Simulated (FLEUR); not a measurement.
**Hf: equation of state with LDA**

Crystal: Hf.

```
Hf
1.0
     3.19670    0.00000    0.00000
    -1.59835    2.76842    0.00000
     0.00000    0.00000    5.05780
Hf
2
Cartesian
  1.5984 0.9228 3.7934
  0.0000 1.8456 1.2645
```

```json
{"Program": "FLEUR MaX-R8.1 (later development tree)", "Task": "equation of state", "Functional": "LDA", "Potentials or basis": "all-electron", "Basis": "FLAPW", "Kmax": "4.1 1/bohr", "k mesh": "10 × 10 × 5", "Occupations": "fermi-dirac, width 0.05 eV", "Spin": "no spin polarisation", "Gmax": "12.7 1/bohr", "Muffin-tin radii": "Hf 2.66 bohr", "lmax": "Hf 10", "lnonsphr": "Hf 10", "Local orbitals a species": "Hf 4"}
```

The equilibrium volume is 20.78 Å³/atom (rough: see the caveat) and the bulk modulus at fixed shape and positions is 121 GPa (rough).

Energy against volume, from the lowest point:
| volume (Å³/atom) | energy (meV/atom) |
| --- | --- |
| 21.037 | 0.00 |
| 21.485 | 7.40 |
| 22.380 | 40.40 |
| 23.276 | 94.10 |
| 23.723 | 127.55 |

Caveat: the minimum lies near or beyond the end of the volumes run; the cell was scaled at fixed shape and fractional positions, which overstates the stiffness of a crystal with free parameters, most of all of layers and chains. The run has no spin-orbit coupling, so splittings on Hf are missing.
